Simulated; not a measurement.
A 5-atom cell of CdO2H2 (P-3m1) from a materials database, relaxed with r2SCAN+rVV10, was run under altered settings. All numbers are computed, without spin polarisation but where a row says otherwise.

```
Cd H O
1.0
     3.02972   -1.75097    0.13727
     3.02972    1.75097    0.13727
    -0.20705    0.00000    4.56445
Cd H O
1 2 2
Cartesian
  3.0297 1.5295 0.1373
  1.9066 -0.2214 2.5877
  3.9458 -0.2214 2.2513
  1.8628 -0.2214 3.5523
  3.9896 -0.2214 1.2867
```

The base run's other keys:
```yaml
kpoints:
  mp_grid: { grid: [6, 6, 4] }
hamiltonian:
  xc: hse06
scf:
  occupations: { method: fixed }
  n_extra_bands: 5
```

It takes 13 iterations with 957 plane waves at 420 eV and 47 k points, and leaves a mean stress of +1.46 GPa. The gap over this mesh is 3.429 eV. It ran on 4 threads of Intel(R) Xeon(R) Processor @ 2.50GHz (Skylake/Cascade Lake), on a shared host.

Outcomes, with energy and stress as changes against the base:
```csv
setting,outcome,ΔF (meV/atom),Δ mean stress (GPa),gap on the mesh (eV),iterations,wall time
"PBE hybrid, exx coeff 0.4, omega 0.2078 1/Å",converged,–,-2.2,4.492,16,75 s
"scf.exx.q_mesh: [3, 3, 3]",refused,–,–,–,–,1.4 s
basis.ecutwfc: 900,cut off,–,–,–,11,2.5 min
```
A dash marks a value that wasn't obtained or can't be compared. «Cut off» means the job's short time limit, which needn't be the setting's fault. Stress is positive in compression. The base took 60 s.

- PBE hybrid, exx coeff 0.4, omega 0.2078 1/Å. That is 40 % exact exchange, screened with ω = 0.2078 1/Å, against HSE06's 25 % screened at 0.208 1/Å. The mean stress moves by -2.2 GPa and the gap on the mesh by +1.063 eV (to 4.492). Totals of different functionals aren't comparable.
- scf.exx.q_mesh: [3, 3, 3]. It is rejected at once. Error: invalid value for `scf.exx.q_mesh`: must divide elementwise kpoints.mp_grid.grid
- basis.ecutwfc: 900. It was cut off at its time limit, after 11 iterations (the base needs 13). Error: SIGTERM received: cancelled by the caller after 2 completed SCF iterations

Spin-orbit coupling is left out.

The stress of a hybrid is loosely converged in these runs.

The meshes of the hybrids are coarse, so their gaps aren't converged to the digits shown.
